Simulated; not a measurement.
Ni: no result

Ni is taken as an experimental structure (space group Fm-3m), 1 atom in the cell. Source: COD entry 2100658, which need not be the ambient phase.

Computed with an electronic-structure code, DFT, r2SCAN, PAW, plane waves, scalar-relativistic.

```yaml
crystal:
  lattice:
    - [0.0, 1.76586667, 1.76586667]
    - [1.76586667, 0.0, 1.76586667]
    - [1.76586667, 1.76586667, 0.0]
  atoms:
    - { symbol: Ni, position: [0.0, 0.0, 0.0], spin: 2.0 }
magnetization:
  spin_polarized: true
hamiltonian:
  xc: r2scan
  pseudopotentials: { kind: paw }
basis:
  ecutwfc: 500
kpoints:
  mp_grid: { grid: [14, 14, 14] }
scf:
  occupations: { method: fermi_dirac, width: 0.1 }
  lower_state_search: "off"
  max_iter: 8
output:
  forces: true
  stress: true
```

The starting density is a sum of atomic densities.

r2SCAN tends to overstate moments and magnetic energies in itinerant metals. With one magnetic atom in the cell its copies can only be parallel; orders in a larger cell may lie lower. Only one magnetic start was run, with no search, so the state need not be the lowest.

Command:
```sh
dft run input.yaml --threads 2 --pin off --max-ram 5120MiB --backend cpu --events-out ev --progress --plain --runs-dir out
```

Wall time and machine: 2.7 s on 2 threads of Arm Neoverse V1 (shared host), peak memory 0.28 GiB.

```tsv
iteration	Harris–Foulkes energy + 5845 (eV)	largest residual (eV)	M (μB)	absolute moment (μB)
1	0.1125	1.00e+00	1.04	1.18
2	-0.0227	2.16e-01	0.96	1.14
3	-0.0691	4.63e-03	0.84	1.08
4	-0.1852	4.07e-03	0.80	1.04
5	-0.2058	3.06e-03	0.79	1.03
6	-0.2955	9.34e-05	0.76	0.94
7	-0.2963	2.39e-05	0.76	0.94
8	-0.2966	1.06e-05	0.76	0.94
```

The run ends with: did not converge after 8 iterations: onsite_residual = 2.01e-4 (threshold 1.00e-7), under the density mixer `broyden`, which `scf.mixing.algorithm: auto` chose by the deck's other keys (type `scf.mixing.algorithm: broyden` to keep it) [...]

Problem. Diagnose the failure and say what to change.

Solution. The run is cut off after 8 iterations, too early to settle (residual 1.0e+00 eV at the start, 1.1e-05 eV at the end). The test that isn't met at the end is that of the on-site occupations (PAW one-centre and Hubbard) (residual 2.01e-4 eV). The setting at fault is “iteration limit 8”: with the default settings (Broyden mixing, preconditioner none) the same cell converges in 15 iterations, spin-polarised, site moments Ni1 0.83 μB, total 0.76 μB per cell, no gap on the k-mesh. The iteration limit is simply too low. Changes that cure it: iteration limit raised to 200 (15 iterations).
